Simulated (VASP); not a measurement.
# Mo4P3 in VASP: a run that goes wrong, beside a sound one

Two runs on Mo4P3: the first has a flaw, the second is sound.

Program: VASP 6.6.1. These are calculated values, not measurements. Logs are shortened: lines on timing, memory, paths and dates and some standing lists are left out, and cuts for length are marked.

## 1. Starting point

The cell holds a slab with vacuum, 7 atoms: a = 3.223 Å, b = 3.223 Å, c = 24.573 Å, α = 90.00°, β = 90.00°, γ = 120.00°.

## 2. A run with an altered input

INCAR reads:

```
PREC = Accurate
ENCUT = 520
EDIFF = 1E-7
ISMEAR = -1
SIGMA = 0.05
LREAL = False
LASPH = True
NELM = 3
ALGO = Fast
ISIF = 2
LWAVE = False
LCHARG = True
LMAXMIX = 4
LDIPOL = True
IDIPOL = 3
DIPOL = 0.5 0.5 0.500
GGA = PE
```

KPOINTS reads:

```
regular mesh
0
Gamma
  7 7 1
```

POSCAR reads:

```
Mo4P3
1.0
    3.2230000534      0.0000000000      0.0000000000
   -1.6115000267      2.7911999227      0.0000000000
    0.0000000000      0.0000000000     24.5730000000
Mo P
4 3
Direct
    0.0000000000      0.0000000000      0.3052130387
    0.0000000000      0.0000000000      0.4350710129
    0.0000000000      0.0000000000      0.5649289871
    0.0000000000      0.0000000000      0.6947869613
    0.3333333333      0.6666666666      0.3701420258
    0.3333333333      0.6666666666      0.5000000000
    0.3333333333      0.6666666666      0.6298579742
```

Potentials or basis: VASP PAW PBE potentials, release 64 (Mo_sv, P).

Command:

```
$ cat potpaw_PBE.64/Mo_sv/POTCAR potpaw_PBE.64/P/POTCAR > POTCAR
$ mpirun -np 1 vasp_std > vasp.out
```

OUTCAR:

```text
PREC = Accurate
   ENCUT = 520
   EDIFF = 1E-7
   ISMEAR = -1
   LREAL = False
   LASPH = True
   NELM = 3
   ISIF = 2
   GGA = PE

 ion  position               nearest neighbor table
   1  0.000  0.000  0.305-   5 2.45   5 2.45   5 2.45   2 3.19
   2  0.000  0.000  0.435-   6 2.45   5 2.45   6 2.45   6 2.45   5 2.45   5 2.45   3 3.19   1 3.19

[... 574 lines left out ...]
     0.000000000  0.000000000 24.573000000     0.000000000  0.000000000  0.040695072

 POSITION                                       TOTAL-FORCE (eV/Angst)
 -----------------------------------------------------------------------------------
      0.00000      0.00000      7.50000         0.000000      0.000000      1.756062
      0.00000      0.00000     10.69100        -0.000000      0.000000      0.111348
      0.00000      0.00000     13.88200        -0.000000      0.000000     -0.111348
      0.00000      0.00000     17.07300        -0.000000     -0.000000     -1.756062
     -0.00000      1.86080      9.09550        -0.000000      0.000000     -2.226535
     -0.00000      1.86080     12.28650         0.000000     -0.000000      0.000000
     -0.00000      1.86080     15.47750         0.000000      0.000000      2.226535
 -----------------------------------------------------------------------------------
    total drift:                                0.000000     -0.000000      0.000000

  FREE ENERGIE OF THE ION-ELECTRON SYSTEM (eV)
  ---------------------------------------------------
  free  energy   TOTEN  =       -63.7116698759 eV

  energy  without entropy=      -63.6639221730  energy(sigma->0) =      -63.68779602

 vacuum level on the upper side and lower side of the slab         7.146         7.146
```

On the terminal:

```text
POSCAR found type information on POSCAR MoP
[... 25 lines left out ...]
 -----------------------------------------------------------------------------
```

It took 9.5 s on 1 thread of Intel Xeon 6975P-C (Granite Rapids), shared host; peak memory 0.3 GiB.

No converged result was reached. What is wrong with the input: too few electronic steps (NELM = 3).

## 3. Density of states, PBE

POSCAR is that of step 2.

INCAR.step1 reads:

```
PREC = Accurate
ENCUT = 520
EDIFF = 1E-7
ISMEAR = -1
SIGMA = 0.05
LREAL = F
LASPH = T
NELM = 80
ALGO = Fast
ISIF = 2
LWAVE = F
LCHARG = T
LMAXMIX = 4
LDIPOL = T
IDIPOL = 3
DIPOL = 0.5 0.5 0.500
GGA = PE
```

KPOINTS.step1 reads:

```
Automatic mesh
0
Gamma
  7 7 1
```

INCAR.step2 reads:

```
PREC = Accurate
ENCUT = 520
EDIFF = 1E-7
ISMEAR = -5
SIGMA = 0.05
LREAL = F
LASPH = T
NELM = 80
ALGO = Fast
ISIF = 2
LWAVE = F
LCHARG = F
LMAXMIX = 4
LDIPOL = T
IDIPOL = 3
DIPOL = 0.5 0.5 0.500
GGA = PE
LORBIT = 10
NEDOS = 1001
ICHARG = 11
```

KPOINTS.step2 reads:

```
Automatic mesh
0
Gamma
  11 11 1
```

Potentials or basis: VASP PAW PBE potentials, release 64 (Mo_sv, P).

Command:

```
$ cat potpaw_PBE.64/Mo_sv/POTCAR potpaw_PBE.64/P/POTCAR > POTCAR
$ cp INCAR.step1 INCAR
$ cp KPOINTS.step1 KPOINTS
$ mpirun -np 1 vasp_std > vasp.out
$ cp INCAR.step2 INCAR
$ cp KPOINTS.step2 KPOINTS
$ mpirun -np 1 vasp_std > vasp.out
```

Wall time 2.6 min (1 thread of Intel Xeon 6975P-C (Granite Rapids), shared host); peak memory 0.35 GiB.

Results (log left out):

- Valence electrons inside the program's atomic spheres: Mo 12.27, 12.57; P 2.50, 2.52

Levels at points of the mesh, in eV from the Fermi level:
```csv
k point,band 33,band 34,band 35,band 36,band 37,band 38,band 39,band 40
"(0.00, 0.00, 0.00)",-0.97,-0.73,-0.59,-0.59,-0.44,0.05,0.32,0.33
```

States per cell in windows of 1 eV (zero at the Fermi level; states under -8 eV left out):
```tsv
from (eV)	total	Mo1_d	Mo4_d	Mo2_d	Mo3_d	P6_p	P5_p
-8.0	0.05	0.00	0.00	0.00	0.00	0.00	0.00
-7.0	2.98	0.06	0.06	0.25	0.25	0.31	0.18
-6.0	3.93	0.15	0.15	0.36	0.36	0.26	0.32
-5.0	3.61	0.22	0.22	0.37	0.37	0.19	0.31
-4.0	6.62	0.48	0.48	0.91	0.91	0.48	0.42
-3.0	3.23	0.32	0.32	0.58	0.58	0.14	0.14
-2.0	6.26	1.15	1.15	0.79	0.79	0.08	0.07
-1.0	7.12	1.65	1.65	0.72	0.72	0.02	0.03
0.0	5.70	1.38	1.38	0.61	0.61	0.06	0.06
1.0	6.99	1.28	1.28	1.31	1.31	0.12	0.09
2.0	1.18	0.20	0.20	0.24	0.24	0.03	0.02
3.0	0.00	0.00	0.00	0.00	0.00	0.00	0.00
4.0	0.00	0.00	0.00	0.00	0.00	0.00	0.00
```
